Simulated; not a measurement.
**Al₇C₃N₃ — electric field gradients**

The cell is a computed structure from the Materials Project (it need not be an observed phase), taken as it stands.

```xyz
26
Lattice="3.2514 0.0000 0.0000 -1.6257 2.8158 0.0000 0.0000 0.0000 32.0793" Properties=species:S:1:pos:R:3 pbc="T T T"
Al    0.0000    0.0000   19.6039
Al    0.0000    0.0000   12.5666
Al    0.0000    0.0000    3.5642
Al    0.0000    1.8772   21.9302
Al    0.0000    1.8772   31.1120
Al    0.0000    0.0000    7.7429
Al    0.0000    1.8772   17.0551
Al    0.0000    1.8772   26.0792
Al    0.0000    0.0000   28.6062
Al    1.6257    0.9386   15.0724
Al    1.6257    0.9386    1.0154
Al    1.6257    0.9386   10.0396
Al    1.6257    0.9386    5.8905
Al    0.0000    0.0000   23.7826
C     1.6257    0.9386    8.0830
C     0.0000    0.0000   16.0332
C     0.0000    1.8772   24.1227
C     0.0000    0.0000   32.0728
C     0.0000    0.0000   21.5317
C     0.0000    0.0000    5.4920
N     0.0000    1.8772   29.2603
N     1.6257    0.9386   13.2206
N     0.0000    0.0000   10.7148
N     0.0000    0.0000   26.7544
N     1.6257    0.9386    2.8393
N     0.0000    1.8772   18.8789
```

Atom numbers follow the list; atoms alike are taken as one site, whose name carries the number of the first.

Level of theory: DFT, PBE, plane waves and PAW, scalar-relativistic, 420 eV cutoff, Γ-centred 12×12×1 k-points, Fermi–Dirac smearing 0.05 eV.

C_Q = eQV_zz/h, which is 24.18 MHz for Q = 1 b and V_zz = 10²¹ V/m²; η = (V_xx − V_yy)/V_zz. Directions are in the Cartesian axes of the cell vectors above, for the atom listed; none is given where the gradient is under 0.02 or η is above 0.95.

(1) Which values are expected at the nuclei?

## Answers

(1) 

```json
{"site": "Al1", "first atom": "1", "first shell": "1 C at 1.93 Å, 3 N at 2.01 Å", "V_zz (10²¹ V/m²)": "-3.20", "η": "0.00", "direction of V_zz (x, y, z)": "0.00 0.00 1.00"}
{"site": "Al2", "first atom": "2", "first shell": "4 N at 1.85–1.99 Å", "V_zz (10²¹ V/m²)": "-2.46", "η": "0.00", "direction of V_zz (x, y, z)": "0.00 0.00 1.00"}
{"site": "Al4", "first atom": "4", "first shell": "4 C at 1.92–2.19 Å; also 1 N at 3.05 Å", "V_zz (10²¹ V/m²)": "5.21", "η": "0.00", "direction of V_zz (x, y, z)": "0.00 0.00 1.00"}
{"site": "Al5", "first atom": "5", "first shell": "1 N at 1.85 Å, 3 C at 2.11 Å", "V_zz (10²¹ V/m²)": "-3.42", "η": "0.00", "direction of V_zz (x, y, z)": "0.00 0.00 1.00"}
{"site": "Al6", "first atom": "6", "first shell": "4 C at 1.91–2.25 Å; also 1 N at 2.97 Å", "V_zz (10²¹ V/m²)": "6.35", "η": "0.00", "direction of V_zz (x, y, z)": "0.00 0.00 1.00"}
{"site": "Al7", "first atom": "7", "first shell": "1 N at 1.82 Å, 3 C at 2.14 Å", "V_zz (10²¹ V/m²)": "-4.34", "η": "0.00", "direction of V_zz (x, y, z)": "0.00 0.00 1.00"}
{"site": "Al8", "first atom": "8", "first shell": "1 C at 1.96 Å, 3 N at 1.99 Å; also 1 N at 3.18 Å", "V_zz (10²¹ V/m²)": "-2.15", "η": "0.00", "direction of V_zz (x, y, z)": "0.00 0.00 1.00"}
{"site": "C15", "first atom": "15", "first shell": "5 Al at 1.91–2.19 Å", "V_zz (10²¹ V/m²)": "1.30", "η": "0.00", "direction of V_zz (x, y, z)": "0.00 0.00 1.00"}
{"site": "C16", "first atom": "16", "first shell": "6 Al at 2.11–2.14 Å", "V_zz (10²¹ V/m²)": "-0.17", "η": "0.00", "direction of V_zz (x, y, z)": "0.00 0.00 1.00"}
{"site": "C19", "first atom": "19", "first shell": "5 Al at 1.92–2.25 Å", "V_zz (10²¹ V/m²)": "1.37", "η": "0.00", "direction of V_zz (x, y, z)": "0.00 0.00 1.00"}
{"site": "N21", "first atom": "21", "first shell": "4 Al at 1.85–1.99 Å; also 1 Al at 3.18 Å", "V_zz (10²¹ V/m²)": "-0.58", "η": "0.00", "direction of V_zz (x, y, z)": "0.00 0.00 1.00"}
{"site": "N23", "first atom": "23", "first shell": "4 Al at 1.85–1.99 Å; also 1 Al at 2.97 Å", "V_zz (10²¹ V/m²)": "-0.60", "η": "0.00", "direction of V_zz (x, y, z)": "0.00 0.00 1.00"}
{"site": "N25", "first atom": "25", "first shell": "4 Al at 1.82–2.01 Å; also 1 Al at 3.05 Å", "V_zz (10²¹ V/m²)": "-0.24", "η": "0.00", "direction of V_zz (x, y, z)": "0.00 0.00 1.00"}
```

An axis of threefold or higher order runs through Al1, Al2, Al4, Al5, Al6 and Al7 and others, so V_zz lies along it and η is zero.

With no gap above 0.1 eV, as in a metal, the gradients converge slowly in k; expect changes of a tenth or more on a denser mesh. Semilocal functionals make gaps too small and can close them, so the real compound need not be a metal.

The run behind this (26 atoms in its input) took 62 s on one thread of Arm Neoverse V2. The command was `dft run input.yaml --threads 1 --pin off --max-ram 2560MiB --backend cpu --events-out ev --progress --plain --runs-dir out`. The host was shared, so the time is rough. The program was a development build.
